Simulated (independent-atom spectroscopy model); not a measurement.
**LiB: photoelectron survey**

Material: LiB, density 1.368 g/cm³ (from a DFT-relaxed cell). Simulated without chemical shifts from Dirac-Slater cross sections, dipole angular factors and TPP-2M paths; analyser transmission is flat. The TPP-2M gap parameter is set to 0, which shortens the paths if the solid is an insulator. Listed are full shells bound by more than 14 eV, with kinetic energy above 150 eV and area above 1 % of the strongest (a doublet is listed only if both partners pass the cuts on binding and kinetic energy, and then whole if its stronger partner passes 1 %); Auger lines and the 2s levels of N, O and F are left out, and shallow levels are bands in real solids.

Conditions: photon energy 1486.7 eV, 54.7° between source and analyser.

```tsv
binding energy (eV)	assignment	relative intensity
54.7	Li 1s	12.7
188.0	B 1s	100.0
```

Task: How do the shares of the listed intensity compare with the atomic fractions?

Result: B: 88.7 % of the intensity, 50.0 % of the atoms; Li: 11.3 % of the intensity, 50.0 % of the atoms. Subshell cross sections and mean free paths differ from peak to peak.
